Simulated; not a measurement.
WO3:

```xyz
8
Lattice="5.3031 0.0000 0.0000 0.0000 5.3031 0.0000 0.0000 0.0000 3.9348" Properties=species:S:1:pos:R:3 pbc="T T T"
W     0.0000    2.6515    0.2613
W     2.6515    0.0000    3.6735
O     0.0000    2.6515    1.9910
O     2.6515    0.0000    1.9438
O     1.3258    1.3258    0.0000
O     3.9773    1.3258    0.0000
O     3.9773    3.9773    0.0000
O     1.3258    3.9773    0.0000
```

```yaml
Program: an electronic-structure code
Task: relaxation of cell and atoms
Functional: RPBE
Potentials_or_basis: built-in PAW
Cutoff: "420 eV (not typed: the program's choice for these potentials)"
k_mesh: 4 × 4 × 5
Occupations: fermi-dirac, width 0.05 eV
Spin: no spin polarisation
```

At the start: volume 13.83 Å³/atom.

Q: Where does the relaxation end?

A: It ends after 14 steps and the volume is 14.91 Å³/atom (+7.8 %); space group P4/nmm (No. 129, to 0.05 Å).

Step by step:
```csv
step,energy change (eV),largest force (eV/Å),volume (Å³)
1,0.0000,1.0570,110.66
2,-0.1635,0.2853,116.66
3,-0.1681,0.2416,116.55
4,-0.1752,0.0452,116.87
5,-0.1751,0.0196,117.36
6,-0.1746,0.0074,117.58
7,-0.1743,0.0001,117.68
8,-0.2130,0.0011,117.68
9,-0.2130,0.0050,118.67
10,-0.2120,0.0164,119.02
11,-0.2119,0.0007,119.06
12,-0.2172,0.0008,119.06
13,-0.2165,0.0030,119.29
14,-0.2171,0.0029,119.29
```

Final structure:
```
W O
1.0
     5.34871    0.00000    0.00000
     0.00000    5.34871    0.00000
     0.00000    0.00000    4.16967
W O
2 6
Direct
  0.00000 0.50000 0.07614
  0.50000 0.00000 0.92386
  0.00000 0.50000 0.49308
  0.50000 0.00000 0.50692
  0.25000 0.25000 0.00000
  0.75000 0.25000 0.00000
  0.75000 0.75000 0.00000
  0.25000 0.75000 0.00000
```

Caveat: the plane-wave basis is chosen anew once the cell has moved, so the energies of steps on either side of that aren't comparable; the pressure holds a Pulay correction of +0.5 GPa for the finite cutoff; the PAW data sets come from PBE, with cores solved anew for the run's functional, which leaves a small shift of forces and pressure.

A run of the RPBE cell relaxation behind this (8 atoms in its input) took 19 s (wall time) on 4 threads of Arm Neoverse V2, with a peak memory of 0.47 GiB. Command: `dft run input.yaml --threads 4 --pin off --max-ram 11264MiB --backend cpu --events-out ev --progress --plain --runs-dir out`. The host was shared with other jobs. The program was a development build.
